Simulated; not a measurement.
Runs of the program on CuNi3. The structure is orthorhombic, space group Cmmm (No. 65). Conventional cell: a = 2.790 Å, b = 3.974 Å, c = 7.935 Å, α = 90.00°, β = 90.00°, γ = 90.00°. Cu (site symmetry mmm) has 6 Cu at 2.43 to 2.79 Å and 4 Ni at 2.46 Å as nearest neighbours. Ni (site symmetry mm2) has 6 Ni at 2.39 to 2.43 Å and 2 Cu at 2.46 Å as nearest neighbours. Ni (site symmetry mmm) is surrounded by 8 Ni at 2.39 to 2.43 Å. The cell comes from a database or a generator and needn't be the stable form of this composition.

```csv
task,level,cutoff (eV),basis error allowed,pressure (GPa),moment (μB),largest force (eV/Å)
band structure,r2SCAN,314,0.002 eV/atom,-3.8,1.86,(b)
band structure,LDA,315,0.002 eV/atom,-13.5,1.19,(a)
single point,PBEsol,340,0.001 eV/atom,-6.3,1.32,0.02
band structure,PBEsol,314,0.002 eV/atom,-6.3,1.32,0.02
```

Alike in all rows: potentials or basis all-electron LAPW, scalar-relativistic; spin collinear, ferromagnetic start; cell as given; k mesh 12 × 12 × 4; smearing fermi-dirac 0.05 eV.

Fill in the values left out.

(a) 0.04; (b) 0.05.

Not every run made on this cell is shown here.

Wall time of the runs with 4 atoms in the input: PBEsol single point, 83 s; LDA band structure, 1.8 min; PBEsol band structure, 2 min; r2SCAN band structure, 2.4 min. They ran on 4 threads of Arm Neoverse V1 or Arm Neoverse V2. Each time covers all that its run computed. The hosts were shared with other jobs. The program was a development build.
